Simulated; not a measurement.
A sound run on Co (P63/mmc), start Co1↑ Co2↓ Co3↑ Co4↓ (DFT, PBE, all-electron LAPW, scalar-relativistic):

```yaml
crystal:
  lattice:
    - [2.5074, 0.0, 0.0]
    - [1.2537, 2.1714720974, 0.0]
    - [0.0, 0.0, 8.1398]
  atoms:
    - { symbol: Co, position: [0.6666666666, 0.6666666667, 0.125], spin: 1.7 }
    - { symbol: Co, position: [0.6666666666, 0.6666666667, 0.625], spin: -1.7 }
    - { symbol: Co, position: [0.3333333334, 0.3333333333, 0.375], spin: 1.7 }
    - { symbol: Co, position: [0.3333333334, 0.3333333333, 0.875], spin: -1.7 }
magnetization:
  spin_polarized: true
kpoints:
  mp_grid: { grid: [14, 14, 4] }
scf:
  occupations: { method: fermi_dirac, width: 0.08 }
  lower_state_search: "off"
hamiltonian:
  xc: pbe
  pseudopotentials: { kind: all_electron, lapw: { basis_error: 0.001 } }
output:
  forces: true
  stress: true
  eigenvalues: true
  populations: true
```

It converged in 13 iterations. Site moments (μB): Co1 1.52, Co2 -1.52, Co3 1.52, Co4 -1.52. Cell moment 0.00 μB. Pressure -5.22 GPa.

The input is then changed, output keys apart:

```diff
-  occupations: { method: fermi_dirac, width: 0.08 }
+  occupations: { method: fermi_dirac, width: 0.05 }
+  mixing: { preconditioner: kerker }
+  algorithm: direct_min
```

**Question.** How does the run end?

**Answer.** The calculation finished and met its thresholds. Free energy -151669.8361 eV against -151669.8664 eV (not comparable, since the functional, the files or the filling changed), cell moment 0.00 μB, pressure -5.04 GPa.
```
Co: projections on atomic orbitals take those of the free atom 1s2 2s2 2p6 3s2 3p6 3d7 4s2, of charge +0.00 (hamiltonian.pseudopotentials.projection_atoms)
LAPW: plane waves up to 8.960 Å⁻¹, error target 1.0e-3 eV per atom; small_component_spin mean_spin; Co in spheres of 1.249 Å, 17 of its electrons in bands, Dirac shells [] (how accurate: hamiltonian.pseudopotentials.lapw.basis_error, Limitations)
Engine: dft
Pseudopotentials: kind: all_electron
Pseudopotential: Co, LAPW, valence charge 17, lapw/all_electron/scalar/gaussian/Co, Koelling and Harmon's equation, gaussian nucleus
Functional definition: PBE
  parameter kappa = 0.804
  parameter beta = 0.06672455060314922
  exchange = pbe_x(kappa = kappa, mu = beta*pi^2/3)
  correlation = pbe_c(beta = beta)
Crystal: 4 atoms, lattice volume = 44.319 Å³
Basis set: ecut = 305.8664650219791 eV, 551 PW (Γ), exchange–correlation at level 2
Bands: 45, of which v1, the nominal top of the filled ones, is band 34 counted from 1 (33 counted from 0)
Symmetry: 12 space group operations
Space group: P-3m1 (ITA 164), of the structure as read, at distance tolerance 3.5e-5 Å
Magnetic group: BNS 164.90 (UNI 1320), of the structure as read, at distance tolerance 3.5e-5 Å
k-points: 88 of 784
[...]
       -4.817851      -0.000000       0.000000
       -0.000000      -4.817851       0.000000
        0.000000       0.000000      -5.478207
  P = ⅓ Tr σ = -5.0380 GPa (-50.380 kbar)
--- Band table (eV; the first three rows and the last of 176) ---
  k-point 0 ↑: bands = ["-77.3598", "-77.3344", "-75.5051", "-75.4779", "-40.7220", "-40.5714", "-40.4743", "-40.4743", "-40.4525", "-40.4525", "-38.9276", "-38.7643", "-38.6538", "-38.6538", "-38.6304", "-38.6304", "9.7092", "11.9295", "11.9734", "13.8840", "15.8664", "16.1011", "16.1011", "16.2427", "16.2427", "16.4277", "16.9546", "16.9546", "17.2743", "17.2845", "17.2845", "17.8105", "17.8105" …
  k-point 1 ↑: bands = ["-77.3598", "-77.3344", "-75.5051", "-75.4779", "-40.7219", "-40.5716", "-40.4743", "-40.4743", "-40.4525", "-40.4525", "-38.9274", "-38.7645", "-38.6538", "-38.6538", "-38.6304", "-38.6304", "9.8640", "11.0408", "12.8688", "13.8462", "15.9382", "16.0975", "16.0975", "16.2466", "16.2466", "16.4711", "16.9306", "16.9306", "17.2691", "17.3378", "17.3378", "17.8011", "17.8011" …
  k-point 2 ↑: bands = ["-77.3598", "-77.3344", "-75.5051", "-75.4779", "-40.7218", "-40.5717", "-40.4743", "-40.4743", "-40.4525", "-40.4525", "-38.9272", "-38.7646", "-38.6538", "-38.6538", "-38.6304", "-38.6304", "10.3020", "10.3362", "13.3704", "13.7432", "16.0542", "16.0941", "16.0941", "16.2501", "16.2501", "16.5674", "16.9113", "16.9113", "17.3088", "17.3268", "17.3909", "17.3909", "17.7899 …
  k-point 87 ↓: bands = ["-77.3122", "-77.3101", "-75.4545", "-75.4523", "-40.6653", "-40.6634", "-40.6316", "-40.5959", "-40.5705", "-40.5688", "-38.8623", "-38.8620", "-38.8247", "-38.7863", "-38.7603", "-38.7594", "14.6184", "14.8681", "15.0286", "15.2120", "15.2785", "15.3282", "15.3652", "15.8628", "16.3345", "16.4211", "16.6049", "16.6413", "16.8942", "17.8045", "18.0392", "18.2234", "18.326 …
--- Löwdin populations: 4 sites ---
  site symbol       q [e]    m [muB]
     0     Co     26.7849     1.5486
     1     Co     26.7849    -1.5486
     2     Co     26.7849     1.5486
     3     Co     26.7849    -1.5486
  spilling = 0.007968 (of n_electrons = 108.000000)
```

Timing: of two timed runs behind this (inputs of 4 atoms), the shorter took 52 s of wall time and the longer 66 s, on 2 threads of Arm Neoverse V2. Launch command: `dft run input.yaml --threads 2 --pin off --max-ram 6144MiB --backend cpu --events-out ev --progress --plain --runs-dir out`. The hosts were shared, so the times are rough. The program was a development build.
